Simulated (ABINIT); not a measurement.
Crystal: SnS2 (Berndtite-2T).

```
CELL_PARAMETERS angstrom
3.63900 0.00000 0.00000
-1.81950 3.15147 0.00000
0.00000 0.00000 5.86800
ATOMIC_POSITIONS crystal
Sn 0.00000 0.00000 0.00000
S 0.66667 0.33333 0.75000
S 0.33333 0.66667 0.25000
```

Base run:

* Program: ABINIT 10.8.3 (patched build)
* Functional: WC
* Potentials or basis: JTH PAW PBE v2.0
* Cutoff: 544 eV
* k mesh: 8 × 8 × 5
* Occupations: fermi-dirac, width 0.05 eV
* Spin: no spin polarisation

Its results: band gap on the k mesh 1.37 eV, indirect (least direct gap 1.85 eV); largest force 0.131 eV/Å.

The run is repeated on the same cell with these changes: functional from WC to RPBE. What comes out?

Band gap on the k mesh 1.55 eV, indirect (least direct gap 2.02 eV); largest force 0.275 eV/Å.

Caveats: the PAW data sets were made with another functional, which shifts forces and pressure a little; spin-orbit coupling is left out, which moves the levels of the heavy elements; an odd mesh through Γ misses points on the zone boundary, where band edges often lie.

Wall-clock times with 3 atoms in the input: WC band structure, 1.7 min on one thread of Arm Neoverse V2; RPBE band structure, 2.3 min on one thread of Arm Neoverse V1. Launch command: `abinit run.abi > log 2>&1`. The times give a sense of scale, and aren't a controlled comparison. The hosts were shared, so the times are rough.
